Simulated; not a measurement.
# Density of states of GaN

Space group P6_3mc (No. 186). a = 3.180 Å, b = 3.180 Å, c = 5.166 Å, α = 90.00°, β = 90.00°, γ = 120.00°
```
atom  site  symmetry       x       y       z
  Ga    2b       3m.  0.3333  0.6667  0.0000
   N    2b       3m.  0.3333  0.6667  0.3750
```

The runs use the primitive cell with vectors (3.180, 0.000, 0.000), (-1.590, 2.754, 0.000), (0.000, 0.000, 5.166) Å, to which the k mesh refers.

The structure is hexagonal, space group P6_3mc (No. 186). The conventional cell has a = 3.180 Å, b = 3.180 Å, c = 5.166 Å, α = 90.00°, β = 90.00°, γ = 120.00°. Ga (site symmetry 3m) has 4 N at 1.94 to 1.95 Å as nearest neighbours. N (site symmetry 3m) is surrounded by 4 Ga at 1.94 to 1.95 Å.

The geometry is COD entry 1010168, unchecked; take it as a test cell. It differs from other determinations.

Method: DFT, PBE, all-electron LAPW, scalar-relativistic.

Sampling and basis: a Γ-centred 9×9×5 k mesh, Fermi–Dirac smearing of 0.02 eV, basis error target 1 meV/atom, no spin polarisation.

(1) Which of the resolved shells contributes most in the top eV of the valence band?

(2) Tabulate the density of states.

## Answers

(1) N 2p, with 89 % of all states there; Ga 4p follows with 7 %.

(2) States per eV and cell, averaged over 0.6 eV, from -5.8 to 3.6 eV, with energies (bin centres) from the valence-band top; empty bins are left out. The partial columns, the largest 3 alone, are projections on Löwdin-orthogonalised atomic shells (those that the program's projection atoms carry: the occupied ones and, for some elements, an empty d or f shell; other empty shells have no column), summed over atoms of an element. Weights on diffuse s and p shells depend on that basis and aren't pure angular character.
```tsv
E (eV)	total	N 2p	Ga 4p	Ga 4s
-5.6	1.52	0.85	0.16	0.38
-5.0	1.17	0.65	0.16	0.21
-4.4	0.97	0.58	0.21	0.10
-3.8	1.35	0.86	0.29	0.11
-3.2	1.91	1.29	0.40	0.11
-2.6	2.08	1.51	0.40	0.08
-2.0	2.81	2.16	0.48	0.06
-1.4	3.36	2.77	0.44	0.04
-0.8	1.62	1.40	0.15	0.01
-0.2	0.47	0.43	0.02	0.00
2.8	0.04	0.01	0.01	0.01
3.4	0.11	0.02	0.02	0.03
```

Timing: the run behind this (4 atoms in its input) took 34 s on one thread (processor not recorded). The program was a development build.
